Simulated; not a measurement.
Start of a relaxation of Li3As:

```xyz
8
Lattice="5.7105 0.0000 0.0000 -2.8553 4.9454 0.0000 0.0000 0.0000 4.2186" Properties=species:S:1:pos:R:3 pbc="T T T"
Li    2.8553    3.3893    3.1640
Li    1.3477    0.7781    3.1640
Li    0.0000    1.5561    1.0547
Li    1.5076    4.1674    1.0547
Li   -1.5076    4.1674    1.0547
Li    4.3628    0.7781    3.1640
As    0.0000    3.2970    3.1640
As    2.8553    1.6485    1.0547
```

Level of theory: DFT PBE, scalar-relativistic, plane waves, PAW. Cutoff 420 eV, Gaussian smearing, Γ-centred meshes. Cell and atoms relax first on a coarse mesh, the cell is then made exact in the group found at 0.06 to 0.08 Å, and last on a converged mesh; the steps can't lower the symmetry of their start. No spin polarisation.

A guess keeps its type if space group and coordination stay and the shape of the cell changes little (axis ratios within about 15 %, angles within 6°); the volume may change.

Q: Will the relaxed cell still be of the starting type?

A: It keeps its type. The symmetry stays P6_3/mmc (No. 194). The end has the Ni3Sn (D0_19) type. The volume per atom grows by 4.0 %, from 14.9 to 15.5 Å³. The shortest distance goes from 2.62 Å (Li–Li) to 2.56 Å (Li–Li). The ratio c/a of the conventional cell changes by a factor of 1.05. Counting neighbours within 15 % of an atom's shortest distance, the start has As 12, Li 10 and the end As 12, Li 10.

The last run used a 6×6×8 mesh (in the run's order of axes) for its 8-atom cell and Gaussian smearing of 0.10 eV. A structure relaxed within its symmetry needn't be a true minimum. Another cell of the same search, in Fm-3m, lies 111 meV/atom lower, so this cell isn't the stable form at this level. A cell as deposited in COD, relaxed alike (P6_3/mmc), lies 23 meV/atom below the lowest cell that the search refined.

Run times: 4 of the runs behind this (PBE cell relaxation; inputs of 4 to 8 atoms) took 2.6 to 19 s of wall time each, on one thread of Intel Xeon 6975P-C (Granite Rapids). Launch command: `dft run input.yaml --threads 1 --pin off --max-ram 2560MiB --backend cpu --events-out ev --progress --plain --runs-dir out`. The hosts were shared, and the program was a development build.
